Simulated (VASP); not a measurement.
# YbAs under changes of volume

One of the cells (23.587 Å³/atom); the others are scaled copies at fixed shape and fractional positions:

```
Yb As
1.0
     0.00000    2.86787    2.86787
     2.86787    0.00000    2.86787
     2.86787    2.86787    0.00000
Yb As
1 1
Direct
  0.00000 0.00000 0.00000
  0.50000 0.50000 0.50000
```

```yaml
Program: VASP 6.6.1
Functional: PBE
Potentials_or_basis: VASP PAW PBE potentials, release 64 (Yb, As)
Cutoff: 520 eV
k_mesh: 8 × 8 × 8
Occupations: fermi-dirac, width 0.05 eV
Spin: collinear spin, ferromagnetic start
Starting_moments: "[1.0, 0.0] μB"
```

```csv
volume (Å³/atom),energy over the lowest point (meV/atom),pressure (GPa)
21.737,?,?
22.200,46.31,7.0
22.662,28.49,5.2
23.587,6.49,2.1
24.050,1.49,1.1
24.512,0.00,-0.1
```

What does the run at 21.737 Å³/atom give?

Energy over the lowest point 69.31 meV/atom; pressure 8.9 GPa.

Worked out: A Birch-Murnaghan fit of order 3 (a polynomial in V^(-2/3)) to the other rows has its minimum at 24.49 Å³/atom with B0 = V·E''(V) = 59 GPa and B' = 4.1. It gives 69.38 meV/atom at 21.737 Å³/atom, against the run's 69.31, and -dE/dV = 8.9 GPa, against 8.9.

Energies are extrapolated to zero smearing.

Caveats: without U or exact exchange the f levels are misplaced, which can shift volumes.

Timing: 6 timed runs behind this (PBE equation of state; inputs of 2 atoms) took 98 s to 2.3 min of wall time each (median 2 min), on one MPI rank of AMD EPYC 9R45 (Zen 5). Launch command: `mpirun -np 1 vasp_std > vasp.out`. The hosts were shared, so the times are rough.
